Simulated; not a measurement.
Structure: ZnSnO₃ (R-3) from a database of computed structures, at its r2SCAN minimum. Space group R-3 (No. 148), trigonal; a = 5.299 Å, c = 14.060 Å in the conventional setting, 11.40 Å³ an atom. Zn has 6 O at 2.03–2.29 Å; Sn has 6 O at 2.04–2.12 Å; O has 2 Zn at 2.03–2.29 Å and 2 Sn at 2.04–2.12 Å.

```yaml
crystal:
  lattice:
    - [2.64960, 1.52975, 4.68668]
    - [-2.64960, 1.52975, 4.68668]
    - [0.00000, -3.05949, 4.68668]
  atoms:
    - { symbol: Zn, position: [0.36484, 0.36484, 0.36484] }
    - { symbol: Zn, position: [0.63516, 0.63516, 0.63516] }
    - { symbol: Sn, position: [0.14974, 0.14974, 0.14974] }
    - { symbol: Sn, position: [0.85026, 0.85026, 0.85026] }
    - { symbol: O, position: [0.05055, 0.44583, 0.75926] }
    - { symbol: O, position: [0.75926, 0.05055, 0.44583] }
    - { symbol: O, position: [0.44583, 0.75926, 0.05055] }
    - { symbol: O, position: [0.94945, 0.55417, 0.24074] }
    - { symbol: O, position: [0.55417, 0.24074, 0.94945] }
    - { symbol: O, position: [0.24074, 0.94945, 0.55417] }
```

3 runs of the program on this cell differ in the functional (and in the settings that go with it). Levels are in eV from each run's valence top; v1 is the last filled band, c1 the first empty one.

Run A, mean stress -0.6 GPa (compression positive):
```
point     v2     v1    c1    c2
    Γ  -0.08  -0.08  3.36  7.53
    T  -0.23  -0.23  6.06  6.88
   H₂  -0.19  -0.18  7.12  7.55
```

Run B, mean stress -0.7 GPa (compression positive):
```
point     v2     v1    c1    c2
    Γ  -0.08  -0.08  4.06  8.29
    T  -0.23  -0.23  6.81  7.63
   H₂  -0.19  -0.18  7.89  8.33
```

Run C, mean stress 0.0 GPa (compression positive):
```
point     v2     v1    c1    c2
    Γ  -0.07  -0.07  2.20  6.29
    T  -0.23  -0.23  4.83  5.64
   H₂  -0.20  -0.18  5.84  6.23
```

Task: Match the runs to r2SCAN, HSE06, PBE0.

Result: A is HSE06, B is PBE0, C is r2SCAN. In order of the gap: r2SCAN 2.20, HSE06 3.36, PBE0 4.06 eV. The stress vanishes for r2SCAN, which relaxed the cell.

Spin-unpolarised throughout; all numbers are computed.

No spin-orbit coupling is included; it can move band edges with weight on the heavy atoms by tenths of an eV.

The stress of a hybrid is loosely converged in these runs.

The meshes of the hybrids are coarse, so their gaps aren't converged to the digits shown.

Wall-clock times with 10 atoms in the input: PBE band structure, 8.1 s; r2SCAN single point, 13 s; PBE relaxation, 36 s; r2SCAN relaxation, 63 s; PBE0 single point, 2.4 min; HSE06 single point, 2.5 min. They ran on 4 threads of Arm Neoverse V1. Launch command: `dft run input.yaml --threads 4 --pin off --max-ram 6451MiB --backend cpu --events-out ev --progress --plain --runs-dir out`. This isn't a like-for-like benchmark. The hosts were shared with other jobs. The program was a development build.
